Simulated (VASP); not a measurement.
# LiGaO2 (Pna2_1) in VASP: single point with LDA

Aim: the single point of LiGaO2 with LDA.

Everything below comes from runs of VASP 6.6.1. Logs are shortened: lines on timing, memory, paths and dates and some standing lists are left out, and cuts for length are marked.

## Step 1: The cell of the first run

It takes space group Pna2_1 (No. 33, orthorhombic). The conventional cell has a = 5.395 Å, b = 6.367 Å, c = 5.005 Å, α = 90.00°, β = 90.00°, γ = 90.00°. Within 2.5 Å of Li (site symmetry 1) lie 4 O at 1.92 to 2.02 Å. Within 2.4 Å of Ga (site symmetry 1) lie 4 O at 1.83 to 1.85 Å. Within 2.4 Å of O (site symmetry 1) lie 2 Ga at 1.84 to 1.85 Å and 2 Li at 1.97 to 2.02 Å. O (site symmetry 1) has 2 Ga at 1.83 to 1.85 Å and 2 Li at 1.92 to 2.02 Å within 2.4 Å.

## Step 2: Single point, LDA, non-collinear spin, zero start, spin-orbit coupling

Input file INCAR:

```
SYSTEM = LiGaO2
ALGO = Normal
EDIFF = 1E-6
ENCUT = 750
GGA = CA
GGA_COMPAT = .False.
ISIF = 2
ISMEAR = 0
KPAR = 4
LASPH = .True.
LCHARG = .True.
LNONCOLLINEAR = .True.
LORBIT = 11
LORBMOM = .True.
LREAL = .False.
LSORBIT = .True.
LVHAR = .True.
LWAVE = .False.
MAGMOM = 0 0 0 0 0 0 0 0 0 0 0 0 0 0 0 0 0 0 0 0 0 0 0 0 0 0 0 0 0 0 0 0 0 0 0 0 0 0 0 0 0 0 0 0 0 0 0 0
NBANDS = 138
NELM = 200
PREC = Accurate
SIGMA = 0.01
```

Input file KPOINTS:

```
k-points
0
Gamma
  4 4 6
  0 0 0
```

Input file POSCAR:

```
LiGaO2
1.0
    5.3950000000      0.0000000000      0.0000000000
    0.0000000000      6.3670000000      0.0000000000
    0.0000000000      0.0000000000      5.0050000000
Li Ga O
4 4 8
Direct
    0.4180000000      0.1280000000      0.5100000000
    0.5820000000      0.8720000000      0.0100000000
    0.0820000000      0.6280000000      0.0100000000
    0.9180000000      0.3720000000      0.5100000000
    0.0822600000      0.1262700000      0.0000000000
    0.9177400000      0.8737300000      0.5000000000
    0.4177400000      0.6262700000      0.5000000000
    0.5822600000      0.3737300000      0.0000000000
    0.0682000000      0.1117000000      0.3695000000
    0.9318000000      0.8883000000      0.8695000000
    0.4318000000      0.6117000000      0.8695000000
    0.5682000000      0.3883000000      0.3695000000
    0.4069000000      0.1376000000      0.8937000000
    0.5931000000      0.8624000000      0.3937000000
    0.0931000000      0.6376000000      0.3937000000
    0.9069000000      0.3624000000      0.8937000000
```

Potentials or basis: VASP PAW LDA potentials, release 64 (Li_sv, Ga_d, O).

Run with:

```sh
$ cat potpaw_LDA.64/Li_sv/POTCAR potpaw_LDA.64/Ga_d/POTCAR potpaw_LDA.64/O/POTCAR > POTCAR
$ mpirun -np 4 vasp_ncl > vasp.out
```

OUTCAR:

```text
SYSTEM = LiGaO2
   EDIFF = 1E-6
   ENCUT = 750
   GGA = CA
   ISIF = 2
   ISMEAR = 0
   LASPH = .True.
   LNONCOLLINEAR = .True.
   LORBIT = 11
   LREAL = .False.
   LSORBIT = .True.
   NELM = 200
   PREC = Accurate

 ion  position               nearest neighbor table
   1  0.418  0.128  0.510-  13 1.92  12 1.97   9 2.02  14 2.02
   2  0.582  0.872  0.010-  14 1.92  11 1.97  10 2.02  13 2.02
   3  0.082  0.628  0.010-  15 1.92  10 1.97  11 2.02  16 2.02
   4  0.918  0.372  0.510-  16 1.92   9 1.97  12 2.02  15 2.02
   5  0.082  0.126  0.000-  13 1.83  10 1.84   9 1.85  16 1.85
   6  0.918  0.874  0.500-  14 1.83   9 1.84  10 1.85  15 1.85
[... 8 lines left out ...]
  15  0.093  0.638  0.394-   7 1.83   6 1.85   3 1.92   4 2.02
  16  0.907  0.362  0.894-   8 1.83   5 1.85   4 1.92   3 2.02

  LATTYP: Found a simple orthorhombic cell.
 ALAT       =     5.0050000000
 B/A-ratio  =     1.0779220779
 C/A-ratio  =     1.2721278721

  Lattice vectors:

 A1 = (   0.0000000000,   0.0000000000,   5.0050000000)
 A2 = (   5.3950000000,   0.0000000000,   0.0000000000)
 A3 = (   0.0000000000,   6.3670000000,   0.0000000000)

Analysis of symmetry for initial positions (statically):
=====================================================================
 Subroutine PRICEL returns:
 Original cell was already a primitive cell.

 Routine SETGRP: Setting up the symmetry group for a
 simple orthorhombic supercell.

 Subroutine GETGRP returns: Found  4 space group operations
 (whereof  1 operations were pure point group operations)
 out of a pool of  8 trial point group operations.

The static configuration has the point symmetry C_1 .
 The point group associated with its full space group is C_2v.

Analysis of symmetry for dynamics (positions and initial velocities):
=====================================================================
 Subroutine PRICEL returns:
 Original cell was already a primitive cell.

 Routine SETGRP: Setting up the symmetry group for a
 simple orthorhombic supercell.

 Subroutine GETGRP returns: Found  4 space group operations
 (whereof  1 operations were pure point group operations)
 out of a pool of  8 trial point group operations.

The dynamic configuration has the point symmetry C_1 .
 The point group associated with its full space group is C_2v.

Analysis of structural, dynamic, and magnetic symmetry:
=====================================================================
 Subroutine PRICEL returns:
 Original cell was already a primitive cell.

 Routine SETGRP: Setting up the symmetry group for a
 simple orthorhombic supercell.

 Subroutine GETGRP returns: Found  4 space group operations
 (whereof  1 operations were pure point group operations)
 out of a pool of  8 trial point group operations.

The overall configuration has the point symmetry C_1 .
 The point group associated with its full space group is C_2v.

 Subroutine INISYM returns: Found  4 space group operations
 (whereof  1 operations are pure point group operations),
 and found     1 'primitive' translations

----------------------------------------------------------------------------------------

                                     Primitive cell

  volume of cell :     171.9216

  direct lattice vectors                    reciprocal lattice vectors
     5.395000000  0.000000000  0.000000000     0.185356812  0.000000000  0.000000000
     0.000000000  6.367000000  0.000000000     0.000000000  0.157059840  0.000000000
     0.000000000  0.000000000  5.005000000     0.000000000  0.000000000  0.199800200

  length of vectors
     5.395000000  6.367000000  5.005000000     0.185356812  0.157059840  0.199800200

  position of ions in fractional coordinates (direct lattice)
     0.418000000  0.128000000  0.510000000
     0.582000000  0.872000000  0.010000000
     0.082000000  0.628000000  0.010000000
     0.918000000  0.372000000  0.510000000
     0.082260000  0.126270000  0.000000000
     0.917740000  0.873730000  0.500000000
[... 3218 lines left out ...]
  -------------------------------------------------------------------------------------
  Total       -2.5871598     -3.2935680     -2.3294373      0.0000000      0.0000000      0.0000000
  in kB      -24.1103467    -30.6935302    -21.7085706      0.0000000      0.0000000      0.0000000
  external PRESSURE =     -25.5041492 kB  Pullay stress =       0.0000000 kB

 VOLUME and BASIS-vectors are now :
 -----------------------------------------------------------------------------
  energy-cutoff  :      750.00
  volume of cell :      171.92
      direct lattice vectors                 reciprocal lattice vectors
     5.395000000  0.000000000  0.000000000     0.185356812  0.000000000  0.000000000
     0.000000000  6.367000000  0.000000000     0.000000000  0.157059840  0.000000000
     0.000000000  0.000000000  5.005000000     0.000000000  0.000000000  0.199800200

 POSITION                                       TOTAL-FORCE (eV/Angst)
 -----------------------------------------------------------------------------------
      2.25511      0.81498      2.55255        -0.011731     -0.085570     -0.262836
      3.13989      5.55202      0.05005         0.011731      0.085570     -0.262836
      0.44239      3.99848      0.05005         0.011731     -0.085570     -0.262836
      4.95261      2.36852      2.55255        -0.011731      0.085570     -0.262836
      0.44379      0.80396      0.00000        -0.117385      0.073029      0.186080
      4.95121      5.56304      2.50250         0.117385     -0.073029      0.186080
[... 8 lines left out ...]
      0.50227      4.05960      1.97047        -0.217715     -0.028930     -0.042217
      4.89273      2.30740      4.47297         0.217715      0.028930     -0.042217
 -----------------------------------------------------------------------------------
    total drift:                                0.000000      0.000000     -0.001680

  FREE ENERGIE OF THE ION-ELECTRON SYSTEM (eV)
  ---------------------------------------------------
  free  energy   TOTEN  =      -101.9779103252 eV

  energy  without entropy=     -101.9779103252  energy(sigma->0) =     -101.97791033

 orbital moment (x)

 # of ion     p       d       tot
 ----------------------------------------
  1        -0.000   0.000  -0.000
  2         0.000   0.000   0.000
  3        -0.000   0.000  -0.000
  4         0.000   0.000   0.000
  5         0.000  -0.000   0.000
  6        -0.000   0.000  -0.000
[... 8 lines left out ...]
 15         0.000   0.000   0.000
 16        -0.000   0.000  -0.000
 ----------------------------------------
           -0.000  -0.000  -0.000

 orbital moment (y)

 # of ion     p       d       tot
 ----------------------------------------
  1        -0.000   0.000  -0.000
  2         0.000   0.000   0.000
  3         0.000   0.000   0.000
  4        -0.000   0.000  -0.000
  5        -0.000  -0.000  -0.000
  6         0.000   0.000   0.000
[... 8 lines left out ...]
 15         0.000   0.000   0.000
 16        -0.000   0.000  -0.000
 ----------------------------------------
           -0.000  -0.000  -0.000

 orbital moment (z)

 # of ion     p       d       tot
 ----------------------------------------
  1        -0.000   0.000  -0.000
  2        -0.000   0.000  -0.000
  3         0.000   0.000   0.000
  4         0.000   0.000   0.000
  5        -0.000   0.000   0.000
  6        -0.000   0.000   0.000
[... 8 lines left out ...]
 15        -0.000   0.000  -0.000
 16        -0.000   0.000  -0.000
 ----------------------------------------
            0.000  -0.000   0.000

 Spin-Orbit-Coupling matrix elements

 Ion:    1  E_soc:     -0.0000001
 l=   1
     0.0000000    -0.0000000    -0.0000000
    -0.0000000     0.0000000    -0.0000000
    -0.0000000    -0.0000000     0.0000000
 l=   2
     0.0000000     0.0000000     0.0000000     0.0000000     0.0000000
     0.0000000     0.0000000     0.0000000     0.0000000     0.0000000
     0.0000000     0.0000000     0.0000000     0.0000000     0.0000000
     0.0000000     0.0000000     0.0000000     0.0000000     0.0000000
     0.0000000     0.0000000     0.0000000     0.0000000     0.0000000
 l=   3
     0.0000000     0.0000000     0.0000000     0.0000000     0.0000000     0.0000000     0.0000000
     0.0000000     0.0000000     0.0000000     0.0000000     0.0000000     0.0000000     0.0000000
     0.0000000     0.0000000     0.0000000     0.0000000     0.0000000     0.0000000     0.0000000
     0.0000000     0.0000000     0.0000000     0.0000000     0.0000000     0.0000000     0.0000000
[... 289 lines left out ...]
 l=   2
     0.0000000     0.0000000     0.0000000     0.0000000     0.0000000
     0.0000000     0.0000000     0.0000000     0.0000000     0.0000000
     0.0000000     0.0000000     0.0000000     0.0000000     0.0000000
     0.0000000     0.0000000     0.0000000     0.0000000     0.0000000
     0.0000000     0.0000000     0.0000000     0.0000000     0.0000000
 l=   3
     0.0000000     0.0000000     0.0000000     0.0000000     0.0000000     0.0000000     0.0000000
     0.0000000     0.0000000     0.0000000     0.0000000     0.0000000     0.0000000     0.0000000
     0.0000000     0.0000000     0.0000000     0.0000000     0.0000000     0.0000000     0.0000000
     0.0000000     0.0000000     0.0000000     0.0000000     0.0000000     0.0000000     0.0000000
     0.0000000     0.0000000     0.0000000     0.0000000     0.0000000     0.0000000     0.0000000
     0.0000000     0.0000000     0.0000000     0.0000000     0.0000000     0.0000000     0.0000000
     0.0000000     0.0000000     0.0000000     0.0000000     0.0000000     0.0000000     0.0000000

 total charge

# of ion       s       p       d       tot
------------------------------------------
    1        2.026   0.083   0.000   2.108
    2        2.026   0.083   0.000   2.108
    3        2.026   0.083   0.000   2.108
    4        2.026   0.083   0.000   2.108
    5        0.749   0.900  10.289  11.938
    6        0.749   0.900  10.289  11.938
[... 8 lines left out ...]
   15        1.535   3.502   0.000   5.037
   16        1.535   3.502   0.000   5.037
--------------------------------------------------
tot         23.377  31.934  41.156  96.467

 magnetization (x)

# of ion       s       p       d       tot
------------------------------------------
    1       -0.000  -0.000   0.000  -0.000
    2        0.000   0.000   0.000   0.000
    3       -0.000  -0.000   0.000  -0.000
    4        0.000   0.000   0.000   0.000
    5       -0.000  -0.000  -0.000  -0.000
    6        0.000   0.000   0.000   0.000
[... 8 lines left out ...]
   15        0.000   0.000   0.000   0.000
   16       -0.000  -0.000   0.000  -0.000
--------------------------------------------------
tot         -0.000  -0.000   0.000  -0.000

 magnetization (y)

# of ion       s       p       d       tot
------------------------------------------
    1        0.000  -0.000   0.000   0.000
    2       -0.000   0.000   0.000  -0.000
    3       -0.000   0.000   0.000  -0.000
    4        0.000  -0.000   0.000   0.000
    5        0.000   0.000   0.000   0.000
    6       -0.000  -0.000  -0.000  -0.000
[... 8 lines left out ...]
   15        0.000   0.000   0.000   0.000
   16       -0.000  -0.000   0.000  -0.000
--------------------------------------------------
tot          0.000   0.000   0.000   0.000

 magnetization (z)

# of ion       s       p       d       tot
------------------------------------------
    1        0.000   0.000   0.000   0.000
    2        0.000   0.000   0.000   0.000
    3       -0.000  -0.000   0.000  -0.000
    4       -0.000  -0.000   0.000  -0.000
    5       -0.000   0.000  -0.000  -0.000
    6       -0.000   0.000  -0.000  -0.000
[... 8 lines left out ...]
   15       -0.000  -0.000   0.000  -0.000
   16       -0.000  -0.000   0.000  -0.000
--------------------------------------------------
tot         -0.000  -0.000  -0.000  -0.000
```

It took 28 min on 4 MPI ranks of Intel Xeon Platinum 8488C (Sapphire Rapids), shared host; peak memory 2.7 GiB.

What came out:

```yaml
Free_energy: -101.9779 eV
Pressure: -2.6 GPa
Largest_force: 0.277 eV/Å
Net_moment: 0.00 μB per cell
Valence_electrons_inside_the_program's_atomic_spheres: Li 2.11; Ga 11.94; O 5.03, 5.04 (each value once)
```

Forces in eV/Å, atoms in the order of the input:
```
Li  -0.012 -0.086 -0.263
Li   0.012  0.086 -0.263
Li   0.012 -0.086 -0.263
Li  -0.012  0.086 -0.263
Ga  -0.117  0.073  0.186
Ga   0.117 -0.073  0.186
Ga   0.117  0.073  0.186
Ga  -0.117 -0.073  0.186
O    0.105  0.159  0.119
O   -0.105 -0.159  0.119
O   -0.105  0.159  0.119
O    0.105 -0.159  0.119
O    0.218 -0.029 -0.042
O   -0.218  0.029 -0.042
O   -0.218 -0.029 -0.042
O    0.218  0.029 -0.042
```

Moments on the atoms (μB; x, y, z):
```
Li  0.00 0.00 0.00
Li  0.00 0.00 0.00
Li  0.00 0.00 0.00
Li  0.00 0.00 0.00
Ga  0.00 0.00 0.00
Ga  0.00 0.00 0.00
Ga  0.00 0.00 0.00
Ga  0.00 0.00 0.00
O   0.00 0.00 0.00
O   0.00 0.00 0.00
O   0.00 0.00 0.00
O   0.00 0.00 0.00
O   0.00 0.00 0.00
O   0.00 0.00 0.00
O   0.00 0.00 0.00
O   0.00 0.00 0.00
```
